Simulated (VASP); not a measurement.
# Ir: RPA pressure from two volumes

Ir, Fm-3m (no. 225), 1 atom in the cell. PBE, RPA total energies; PAW potentials Ir_sv_GW (PBE set).

Long-wave limit: left out; k mesh of the exchange step: 8 × 8 × 8; Volumes (share of the given one): 0.97, 1.03.

## Input

INCAR.step1:
```
SYSTEM = Ir
  ALGO = Normal
  EDIFF = 1E-8
  ENCUT = 400
  GGA = PE
  ISMEAR = 0
  KPAR = 4
  LASPH = .TRUE.
  LCHARG = .FALSE.
  LREAL = .FALSE.
  LWAVE = .TRUE.
  PREC = Accurate
  SIGMA = 0.1
```

INCAR.step2, as INCAR.step1 but for:
```
- ALGO = Normal
- LWAVE = .TRUE.
+ AEXX = 1.0
+ AGGAC = 0.0
+ ALDAC = 0.0
+ ALGO = Eigenval
+ LHFCALC = .TRUE.
+ LWAVE = .FALSE.
+ NELM = 1
+ PRECFOCK = Fast
```

INCAR.step3, as INCAR.step2 but for:
```
- AEXX = 1.0
- AGGAC = 0.0
- ALDAC = 0.0
- ALGO = Eigenval
- KPAR = 4
- LHFCALC = .TRUE.
- NELM = 1
+ ALGO = ACFDT
+ NOMEGA = 16
```

KPOINTS.step1:
```
k-points
0
Gamma
  8 8 8
```

KPOINTS.step3:
```
Automatic mesh
0
Gamma
  6 6 6
  0 0 0
```

POSCAR.step1:
```
Ir
1.0
    0.0000000000      1.8962491820      1.8962491820
    1.8962491820      0.0000000000      1.8962491820
    1.8962491820      1.8962491820      0.0000000000
Ir
1
Direct
    0.0000000000      0.0000000000      0.0000000000
```

POSCAR.step4:
```
Ir
1.0
    0.0000000000      1.9345675702      1.9345675702
    1.9345675702      0.0000000000      1.9345675702
    1.9345675702      1.9345675702      0.0000000000
Ir
1
Direct
    0.0000000000      0.0000000000      0.0000000000
```

Commands (each step's output is kept before the next begins):
```
cat potpaw_PBE.64/Ir_sv_GW/POTCAR > POTCAR
cp INCAR.step1 INCAR
cp KPOINTS.step1 KPOINTS
cp POSCAR.step1 POSCAR
mpirun -np 4 vasp_std > vasp.out
cp INCAR.step2 INCAR
mpirun -np 4 vasp_std > vasp.out
rm WAVECAR CHG
cp INCAR.step3 INCAR
cp KPOINTS.step3 KPOINTS
mpirun -np 4 vasp_std > vasp.out
rm WAVECAR CHG
cp INCAR.step1 INCAR
cp KPOINTS.step1 KPOINTS
cp POSCAR.step4 POSCAR
mpirun -np 4 vasp_std > vasp.out
cp INCAR.step2 INCAR
mpirun -np 4 vasp_std > vasp.out
rm WAVECAR CHG
cp INCAR.step3 INCAR
cp KPOINTS.step3 KPOINTS
mpirun -np 4 vasp_std > vasp.out
```

## Result

- RPA pressure (GPa): 10.6
- Volumes (Å³/atom): 13.637, 14.480
- Energy, smaller less larger volume (meV/atom): 56.0
- Pressure with exact exchange and no correlation (GPa): -6.9
- Pressure from correlation alone (GPa): 17.5
- Pressure in PBE (GPa): 13.8

The pressure is the energy difference between the two volumes (0.97 and 1.03 of the given one) over their difference.

VASP 6.6.1 took 518 s on 4 cores (AMD EPYC 9R45 (Zen 5)), a shared host.
